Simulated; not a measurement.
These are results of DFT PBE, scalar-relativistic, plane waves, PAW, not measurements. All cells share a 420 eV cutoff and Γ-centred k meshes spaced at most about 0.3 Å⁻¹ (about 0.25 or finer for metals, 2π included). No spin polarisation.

All energies are static (0 K, no zero-point motion).

Two relaxed structures of Zr2AlC:

1.

```xyz
4
Lattice="1.6591 0.9579 7.2807 -1.6591 0.9579 7.2807 0.0000 -1.9158 7.2807" Properties=species:S:1:pos:R:3 pbc="T T T"
Zr    0.0000    0.0000    4.9075
Zr    0.0000    0.0000   16.9345
Al    0.0000    0.0000    0.0000
C     0.0000    0.0000   10.9210
```

2.

```xyz
8
Lattice="-3.3531 3.3531 3.1906 3.3531 -3.3531 3.1906 3.3531 3.3531 -3.1906" Properties=species:S:1:pos:R:3 pbc="T T T"
Zr    2.1439    1.6765    0.7976
Zr    1.6765    4.5623   -0.7976
Zr    1.2092    1.6765    3.9882
Zr    1.6765   -1.2092    2.3929
Al    0.0000    0.0000    0.0000
Al    0.0000    3.3531    1.5953
C     0.0000    0.0000    3.1906
C     3.3531    0.0000    1.5953
```

Task: Which would you expect to be lower, and how large is the difference?

Result: Cell 1 is lower, by 0.57 eV/atom. Cell 1 has space group R-3m (No. 166), 17.4 Å³/atom and no gap on its mesh; cell 2 has space group I-42d (No. 122), 17.9 Å³/atom and no gap. Counting Al or Zr atoms around C (for each partner element, those within 1.25 times its shortest distance or 1.15 times the sum of covalent radii, where it is the nearest in units of that sum or under 1.3), cell 1 has C 6 and cell 2 has C 4. The denser one is the lower, and pressure would at first widen the difference. In cell 1, around Zr lie 3 C at 2.30 Å, 3 Al at 3.05 Å and 9 Zr at 3.18–3.32 Å; around Al lie 6 Zr at 3.05 Å and 6 Al at 3.32 Å; C has 6 Zr at 2.30 Å. In cell 2, around Zr lie 2 C at 2.22 Å, 2 Al at 2.84 Å, 2 Al at 3.16 Å and 6 Zr at 3.32–3.33 Å; Al has 4 Zr at 2.84 Å, 4 Zr at 3.16 Å and 2 C at 3.19 Å; C has 4 Zr at 2.22 Å and 2 Al at 3.19 Å. Both come from invented guesses. The lowest form computed isn't among them: it has the MAX phase (211) type, space group P6_3/mmc (No. 194), 17.4 Å³/atom, is reached from a Materials Project cell and lies 25 meV/atom below the best shown.

Cells relaxed within their symmetry can be saddle points. Some structure types and database cells were kept out of the candidates from the start, so a known form may be missing.
